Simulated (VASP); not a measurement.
Runs of VASP 6.6.1 on SrTe. It takes space group Fm-3m (No. 225, cubic). The conventional cell has a = 6.712 Å, b = 6.712 Å, c = 6.712 Å, α = 90.00°, β = 90.00°, γ = 90.00°. Sr (site symmetry m-3m) has 6 Te at 3.36 Å as nearest neighbours. Te (site symmetry m-3m) has 6 Sr at 3.36 Å as nearest neighbours. The cell comes from a database or a generator and needn't be the stable form of this composition.

```tsv
task	cell	gap on the mesh (eV)	pressure (GPa)	largest force (eV/Å)
single point	as given	1.80	0.2	-
electric field gradients	atom 2 (Te) moved by [0.046188, 0.046188, 0.046188] A, PAW files	1.82	0.3	0.19
electric field gradients	z stretched by -1 % at fixed volume, crystal datasets	(a)	0.2	-
single point	atom 2 (Te) moved by [0.046188, 0.046188, 0.046188] A	1.82	0.2	0.19
```

Alike in all rows: level PBE; potentials or basis VASP PAW PBE potentials, release 64 (Sr_sv, Te); no spin polarisation; k mesh 7 × 7 × 7; cutoff (eV) 520; smearing fermi-dirac 0.01 eV.

Q: Estimate the missing entries.

A: (a) 1.79.

Caveats: spin-orbit coupling is left out, which moves the levels of the heavy elements; an odd mesh through Γ misses points on the zone boundary, where band edges often lie.

A k mesh can miss the band edges, and the runs leave out spin-orbit coupling on Sr, Te.

Run times: 4 timed runs behind this (inputs of 2 atoms) took 16 to 46 s of wall time each, on one MPI rank of Intel Xeon Platinum 8488C (Sapphire Rapids). Launch command: `mpirun -np 1 vasp_std > vasp.out`. The hosts were shared, so the times are rough.
